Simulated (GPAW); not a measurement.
BN:

```
N B
1.0
     2.49824    0.00000    0.00000
    -1.24912    2.16354    0.00000
     0.00000    0.00000    6.63570
N B
2 2
Cartesian
  1.2491 0.7212 1.6589
  0.0000 1.4424 4.9768
  1.2491 0.7212 4.9768
  0.0000 1.4424 1.6589
```

```yaml
Program: GPAW 26.7.0
Task: relaxation of cell and atoms
Functional: PBE
Potentials_or_basis: GPAW PAW data sets (gpaw-data 1.2.1)
Cutoff: 800 eV
Basis: pw
k_mesh: 9 × 9 × 3
Occupations: fermi-dirac, width 0.05 eV
Spin: no spin polarisation
```

At the start: pressure 4.3 GPa; volume 8.97 Å³/atom.

Question: Where does the relaxation end?

Answer: Over 30 steps the energy falls by 11.7 meV/atom and the volume is 9.93 Å³/atom (+10.7 %); space group P6_3/mmc (No. 194, to 0.05 Å).

The path:
```csv
step,energy change (eV),largest force (eV/Å),pressure (GPa),volume (Å³)
1,0.0000,0.0017,4.33,35.87
2,-0.0023,0.0014,3.76,35.93
3,-0.0056,0.0009,2.71,36.05
4,-0.0088,0.0009,1.37,36.22
5,-0.0106,0.0012,-0.01,36.41
6,-0.0106,0.0012,0.01,36.41
7,-0.0107,0.0011,0.06,36.41
8,-0.0108,0.0010,0.13,36.41
9,-0.0110,0.0009,0.21,36.41
10,-0.0112,0.0007,0.31,36.41
11,-0.0114,0.0008,0.42,36.41
12,-0.0117,0.0009,0.53,36.42
13,-0.0120,0.0010,0.64,36.43
14,-0.0124,0.0010,0.75,36.44
15,-0.0129,0.0010,0.84,36.47
16,-0.0138,0.0009,0.89,36.51
17,-0.0146,0.0008,0.89,36.56
18,-0.0158,0.0008,0.82,36.63
19,-0.0173,0.0009,0.68,36.73
20,-0.0187,0.0009,0.48,36.84
21,-0.0206,0.0008,0.30,36.98
22,-0.0228,0.0011,0.20,37.14
23,-0.0251,0.0008,0.24,37.30
24,-0.0277,0.0009,0.40,37.49
25,-0.0304,0.0026,0.51,37.72
26,-0.0334,0.0033,0.37,38.02
27,-0.0372,0.0022,0.05,38.39
28,-0.0405,0.0017,0.03,38.78
29,-0.0435,0.0039,0.33,39.19
30,-0.0469,0.0144,-0.10,39.72
```

Final structure:
```xyz
4
Lattice="2.5111 0.0000 0.0000 -1.2556 2.1747 0.0000 0.0000 0.0000 7.2729" Properties=species:S:1:pos:R:3 pbc="T T T"
N     1.2556    0.7249    1.8173
N     0.0000    1.4498    5.4556
B     1.2556    0.7249    5.4566
B     0.0000    1.4498    1.8163
```

Caveat: the real-space grid changes only in steps as the cell moves; this functional lacks dispersion, which binds the layers, so the pressure and a relaxed spacing across them are unreliable; the volume moved by +11 % from the deposited cell, more than functionals usually miss.

The PBE cell relaxation behind this (4 atoms in its input) took 11 min of wall time on one thread of Arm Neoverse V1. The host was shared with other jobs.
